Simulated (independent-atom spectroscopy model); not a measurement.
k-ratios are calculated against notional pure-element standards by Monte Carlo with 8000 tracks; absorption is included, secondary fluorescence is not, and H to Be give no line.

**Question.** At 15 keV and take-off angle 40° a compound of density 8.334 g/cm³ gives the k-ratios Nb Lα 0.626, Ga Lα 0.226. It holds only these elements. What is its simplest formula?

**Answer.** The composition follows by iterating the matrix correction: Nb₅Ga₃, with mass fractions Nb 69.0 %, Ga 31.0 %. The matrix corrections, mass fraction over k-ratio, are Nb 1.10, Ga 1.37; the escaping fractions of the generated X-rays are Nb 0.76, Ga 0.50.

Run: 0.78 s of CPU time on 1 thread of Intel(R) Xeon(R) Processor @ 2.60GHz (shared host), peak memory 0.87 GiB. The time includes the standards where they had not yet been cached.
